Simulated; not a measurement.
Space group F-43m (No. 216). a = 5.046 Å, b = 5.046 Å, c = 5.046 Å, α = 90.00°, β = 90.00°, γ = 90.00°
| atom | site | symmetry | x | y | z |
| --- | --- | --- | --- | --- | --- |
| Ag | 4a | -43m | 0.0000 | 0.0000 | 0.0000 |
| O | 4c | -43m | 0.2500 | 0.2500 | 0.2500 |

Equation of state of this AgO structure (not necessarily the ground state), with shape and atoms relaxed at each volume where symmetry leaves them free. It has no gap at any of these volumes. These are results of DFT PBE, scalar-relativistic, plane waves, PAW, not measurements.

Settings: cutoff 420 eV, Γ-centred mesh 14×14×14 on the computed 2-atom cell, Gaussian smearing of 0.10 eV; no spin polarisation.

```json
{"V (Å³/atom)": "14.132", "E − E(largest V) (meV/atom)": "46.60", "P (GPa)": "15.89"}
{"V (Å³/atom)": "14.614", "E − E(largest V) (meV/atom)": "6.89", "P (GPa)": "10.78"}
{"V (Å³/atom)": "15.095", "E − E(largest V) (meV/atom)": "-18.81", "P (GPa)": "6.53"}
{"V (Å³/atom)": "15.577", "E − E(largest V) (meV/atom)": "-32.79", "P (GPa)": "2.99"}
{"V (Å³/atom)": "16.059", "E − E(largest V) (meV/atom)": "-37.06", "P (GPa)": "0.03"}
{"V (Å³/atom)": "16.541", "E − E(largest V) (meV/atom)": "-33.21", "P (GPa)": "-2.42"}
{"V (Å³/atom)": "17.022", "E − E(largest V) (meV/atom)": "-22.63", "P (GPa)": "-4.46"}
{"V (Å³/atom)": "17.665", "E − E(largest V) (meV/atom)": "0.00", "P (GPa)": "-6.64"}
```

Problem. Fit a third-order Birch–Murnaghan equation to E(V).

Solution. V0 = 16.06 Å³/atom, B0 = 90 GPa, B0' = 5.1.

Spin polarisation was left out, and a magnetic state may lie lower.

Wall-clock times with 2 atoms in the input, where recorded: PBE single point (7 runs), 4.1 to 5.7 s each on one thread (processor not recorded); PBE cell relaxation, 8.4 s on 2 threads of Arm Neoverse V1. Launch command of the longest: `dft run input.yaml --threads 2 --pin off --max-ram 5120MiB --backend cpu --events-out ev --progress --plain --runs-dir out`. Each time covers all that its run computed. Some hosts were shared with other jobs. The program was a development build.
